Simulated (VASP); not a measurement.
# Li₂S: convergence, phonons at the zone centre

Li₂S, Fm-3m (no. 225), 3 atoms in the cell. PBE, zone-centre phonons; PAW potentials S, Li_sv (PBE set). VASP 6.6.1.

Wanted: optical modes within 2 cm⁻¹.

Geometry: relaxed with this functional.

POSCAR:
```
Li2S
1.0
    0.0000000000      2.8514858684      2.8514858684
    2.8514858684      0.0000000000      2.8514858684
    2.8514858684      2.8514858684      0.0000000000
S Li
1 2
Direct
    0.0000000000      0.0000000000      0.0000000000
    0.7500000000      0.7500000000      0.7500000000
    0.2500000000      0.2500000000      0.2500000000
```

The series start from Plane-wave cutoff (eV): 650; k mesh: 6x6x6; SCF threshold (eV): 1e-7; Precision mode: Accurate; Method: finite differences with symmetry (IBRION 6, NFREE 2, POTIM 0.015); Projectors in real space: False; Electronic algorithm: Normal; Extra support grid: no. Each series keeps the choices made before it, and each single choice may use up half of a tolerance.

## Plane-wave cutoff (eV)

| Plane-wave cutoff (eV) | Optical modes, largest deviation (cm⁻¹) | SCF iterations | Time (s) |
|---|---|---|---|
| 400 | 15.1 | 45 | 7.6 |
| 500 | 1.8 | 44 | 9.4 |
| 580 | 2.1 | 44 | 9.0 |
| 650 | 0.5 | 42 | 12 |
| 750 | 0.2 | 41 | 13 |
| 900 (reference) | 0.0 | 41 | 18 |

Chosen: 650, the loosest value from which every tighter one stays within half of the tolerance.

## k mesh

| k mesh | Optical modes, largest deviation (cm⁻¹) | SCF iterations | Time (s) |
|---|---|---|---|
| 4x4x4 | 1.4 | 45 | 9.6 |
| 6x6x6 | 0.3 | 42 | 12 |
| 8x8x8 | 0.3 | 41 | 17 |
| 10x10x10 (reference) | 0.0 | 41 | 25 |

Chosen: 6x6x6.

## SCF threshold (eV)

| SCF threshold (eV) | Optical modes, largest deviation (cm⁻¹) | SCF iterations | Time (s) |
|---|---|---|---|
| 0.0001 | 9.4 | 24 | 7.5 |
| 1e-5 | 2.9 | 30 | 8.8 |
| 1e-6 | 2.0 | 35 | 10 |
| 1e-7 | 0.2 | 42 | 12 |
| 1e-8 (reference) | 0.0 | 50 | 15 |

Chosen: 1e-7.

## Precision mode

| Precision mode | Optical modes, largest deviation (cm⁻¹) | SCF iterations | Time (s) |
|---|---|---|---|
| Accurate | 0.0 | 42 | 12 |
| Normal | 0.3 | 42 | 8.5 |
| Single | 7.3 | 41 | 8.4 |

Chosen: Accurate; Normal would be accurate enough too and is faster here.

## Method

| Method | Optical modes, largest deviation (cm⁻¹) | Time (s) |
|---|---|---|
| finite differences with symmetry (IBRION 6, NFREE 2, POTIM 0.015) | 0.0 | 12 |
| one displacement (NFREE 1) | 1.1 | 8.2 |
| four displacements (NFREE 4) | 0.6 | 22 |
| POTIM 0.005 | 0.6 | 12 |
| POTIM 0.04 | 0.3 | 13 |
| perturbation theory (IBRION 8) | 5.3 | 26 |
| no symmetry (IBRION 5) | 0.3 | 46 |

Chosen: finite differences with symmetry (IBRION 6, NFREE 2, POTIM 0.015); no other choice that stays within half of the tolerance saves 30 % of the time.

## Projectors in real space

| Projectors in real space | Optical modes, largest deviation (cm⁻¹) | SCF iterations | Time (s) |
|---|---|---|---|
| False | 0.0 | 42 | 12 |
| Auto | 8.1 | 42 | 15 |

Chosen: False.

## Electronic algorithm

| Electronic algorithm | Optical modes, largest deviation (cm⁻¹) | SCF iterations | Time (s) |
|---|---|---|---|
| Normal | 0.0 | 42 | 12 |
| Fast | 0.6 | 69 | 19 |
| All | 0.7 | 93 | 29 |

Chosen: Normal.

## Extra support grid

| Extra support grid | Optical modes, largest deviation (cm⁻¹) | SCF iterations | Time (s) |
|---|---|---|---|
| no | 0.0 | 42 | 12 |
| yes | 0.1 | 42 | 22 |

Chosen: no.

## All choices together

| Input | Optical modes, largest deviation (cm⁻¹) | Time (s) |
|---|---|---|
| program defaults, k mesh 4x4x4 (naive) | 5.2 | 2.8 |
| chosen settings | 0.1 | 12 |
| reference settings throughout | 0.0 | 47 |

The tolerance is met.

Values of the reference run: Optical modes: 319.4, 319.4, 319.4, 371.7, 371.7, 371.7 cm⁻¹.

## The input

INCAR:
```
SYSTEM = Li2S
PREC = Accurate ; ENCUT = 650
EDIFF = 1E-7 ; ISMEAR = 0
SIGMA = 0.02 ; LREAL = .False.
LASPH = .True. ; ALGO = Normal
NELM = 120 ; LWAVE = .False.
LCHARG = .False. ; GGA = PE
IBRION = 6 ; NFREE = 2
POTIM = 0.015 ; NSW = 1
ISIF = 2 ; KPAR = 4
ADDGRID = .False.
```

KPOINTS:
```
Automatic mesh
0
Gamma
  6 6 6
  0 0 0
```

Commands:
```
cat potpaw_PBE.64/S/POTCAR potpaw_PBE.64/Li_sv/POTCAR > POTCAR
mpirun -np 4 vasp_std > vasp.out
```

Limits: the long-range field of polar modes isn't in these frequencies, so the longitudinal modes come out as transverse ones; the cell was relaxed beforehand at a higher cutoff and on a dense mesh; whether these settings would do for relaxing it wasn't tried.

The chosen input took VASP 6.6.1 12 s on 4 cores (Intel Xeon 6975P-C (Granite Rapids)), a shared host.

## An input that fails: too few electronic steps

The SCF loop stops at its limit of 4 steps, so the numbers aren't converged.

Changes against the starting input:
```
- NELM = 120
+ NELM = 4
```
